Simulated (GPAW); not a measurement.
PtSe2 (Sudovikovite):

```
Pt Se
1.0
     3.72400    0.00000    0.00000
    -1.86200    3.22508    0.00000
     0.00000    0.00000    5.06200
Pt Se
1 2
Direct
  0.00000 0.00000 0.00000
  0.66667 0.33333 0.75000
  0.33333 0.66667 0.25000
```

```yaml
Program: GPAW 26.7.0
Task: relaxation of cell and atoms
Functional: RPBE
Dispersion: D3
Potentials_or_basis: the program's PAW data sets (release 1.2.1) made for this functional
Cutoff: 600 eV
Basis: pw
k_mesh: 6 × 6 × 4
Occupations: fermi-dirac, width 0.05 eV
Spin: no spin polarisation
```

At the start: pressure 5.7 GPa; volume 20.27 Å³/atom.

Question: Where does the relaxation end?

Answer: Over 14 steps the energy falls by 26.9 meV/atom and the volume is 19.99 Å³/atom (-1.4 %); space group P-3m1 (No. 164, to 0.05 Å).

Step by step:
| step | energy change (eV) | largest force (eV/Å) | pressure (GPa) | volume (Å³) |
| --- | --- | --- | --- | --- |
| 1 | 0.0000 | 0.8536 | 5.73 | 60.80 |
| 2 | -0.0358 | 0.5774 | 3.49 | 61.43 |
| 3 | -0.0635 | 0.1069 | -0.20 | 62.55 |
| 4 | -0.0641 | 0.0669 | -0.47 | 62.59 |
| 5 | -0.0651 | 0.0161 | -0.75 | 62.54 |
| 6 | -0.0673 | 0.0619 | -1.03 | 62.24 |
| 7 | -0.0707 | 0.1455 | -1.01 | 61.52 |
| 8 | -0.0733 | 0.1562 | -0.51 | 60.80 |
| 9 | -0.0753 | 0.0887 | 0.22 | 60.30 |
| 10 | -0.0764 | 0.0231 | 0.59 | 60.17 |
| 11 | -0.0776 | 0.0276 | 0.77 | 60.05 |
| 12 | -0.0795 | 0.0657 | 0.71 | 59.90 |
| 13 | -0.0804 | 0.0443 | 0.34 | 59.90 |
| 14 | -0.0806 | 0.0124 | 0.06 | 59.97 |

Final structure:
```
Pt Se
1.0
     3.77953    0.00000    0.00000
    -1.88977    3.27317    0.00000
     0.00000    0.00000    4.84757
Pt Se
1 2
Direct
  0.00000 0.00000 0.00000
  0.66667 0.33333 0.73178
  0.33333 0.66667 0.26822
```

Caveat: the real-space grid changes only in steps as the cell moves; pairwise dispersion overbinds metals, which lowers pressure and volume.

The RPBE+D3 cell relaxation behind this (3 atoms in its input) took 2.7 min on one thread of AMD EPYC 9R14 (Zen 4). The host was shared with other jobs, which can slow a run.
